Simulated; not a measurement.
BaMnO$_{3}$, several self-consistent solutions

```
CELL_PARAMETERS angstrom
5.69910 0.00000 0.00000
-2.84955 4.93557 0.00000
0.00000 0.00000 4.81480
ATOMIC_POSITIONS crystal
Ba 0.33333 0.66667 0.75000
Ba 0.66667 0.33333 0.25000
Mn 0.00000 0.00000 0.00000
Mn 0.00000 0.00000 0.50000
O 0.14950 0.29900 0.25000
O 0.85050 0.14950 0.75000
O 0.70100 0.85050 0.25000
O 0.85050 0.70100 0.75000
O 0.14950 0.85050 0.25000
O 0.29900 0.14950 0.75000
```

Method: r2SCAN with U_eff = 2.7 eV on Mn d (all-electron-ortho-atomic projectors), PAW datasets, plane waves to 500 eV, 6×6×6 Γ-centred mesh, fermi-dirac occupations of width 0.050 eV. The atoms are fixed and numbered as listed; spin is collinear, without spin-orbit coupling.

The cycle has several fixed points for this cell. Moments (μB):

```csv
state,Mn3,Mn4,other atoms together,size of the net moment a cell
A,2.62,-2.62,0.00,0.00
B,0.00,0.00,0.00,0.00
C,2.67,2.67,-0.12,6.00
```

Site moments are taken in small spheres that don't touch (radius about 0.4 of the atom's shortest bond), so those of the magnetic atoms read low, and they needn't add up to the net moment. State B was run without spin polarisation.

**Question.** Which state has the lowest energy at zero smearing, and how far up are the others?

**Answer.** State A (antiparallel, compensated) is lowest; C (parallel moments) lies 20 meV above it, B (without moments) lies 585 meV above it, all counted an atom of the cell.

**Question.** Which states have a gap on the mesh, and what pressure does each exert on this cell?

**Answer.** A: gap 2.89 eV, 1.4 GPa; B: no gap, -5.4 GPa; C: gap 2.06 eV, 2.3 GPa (positive in compression). Moments take up room: without them the pressure is lower, so that state wants a smaller cell.

**Question.** What do states C and A say about the exchange?

**Answer.** Between C and A the moments keep their size (2.67 against 2.62 μB in the mean), so the difference mostly measures the exchange between the flipped sites: the antiparallel order gains 101 meV for each Mn atom. The nearest flipped pair stands 2.41 Å apart. Flipped pairs are linked through O; the widest Mn–O–Mn angle among the nearer links is 78°, at 2.41 Å between the metal atoms. Links near a right angle give weak superexchange that is often ferromagnetic, yet here the antiparallel order wins.

**Question.** How much does the cell gain by forming moments?

**Answer.** 585 meV an atom of the cell, or 2924 meV for each Mn atom, against state B, which has none. A run without spin would miss this and give wrong energies and forces. That state isn't the paramagnet, which keeps its moments, so this is no ordering energy, and a U raises it further by its penalty on part-filled orbitals.

The cell is that of a Crystallography Open Database entry, unchanged.

Caveats: only orders that fit this cell and collinear spins were tried, so the true order may need a larger cell or canted moments; atoms and cell are not relaxed, and each state would relax in its own way; the U is a value in common use, not computed for this crystal; the k mesh is coarse, so differences of a few meV are uncertain where a state is a metal; one start a pattern, so a lower state of the same pattern may exist.
